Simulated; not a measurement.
# Ir: the effect of functional

Crystal: Ir.

```
CELL_PARAMETERS angstrom
0.00000 1.91560 1.91560
1.91560 0.00000 1.91560
1.91560 1.91560 0.00000
ATOMIC_POSITIONS crystal
Ir 0.00000 0.00000 0.00000
```

Alike in all runs:

```yaml
Program: an electronic-structure code
Task: band structure
Potentials_or_basis: all-electron LAPW, scalar-relativistic
Cutoff: 284 eV (chosen from the basis error)
Basis_error_allowed: 0.001 eV/atom
k_mesh: 12 × 12 × 12
Occupations: fermi-dirac, width 0.05 eV
Spin: no spin polarisation
```

```csv
functional,pressure (GPa)
PBEsol,-0.7
LDA,?
r2SCAN,3.7
```

Question: What does the run with functional LDA give?

Answer: Pressure -6.6 GPa.

Runs at the PBE level aren't shown here.

Timing: 3 timed runs behind this needed 10 to 14 s of wall time each, on one thread of Arm Neoverse V1. The hosts were shared, so the times are rough. The program was a development build.
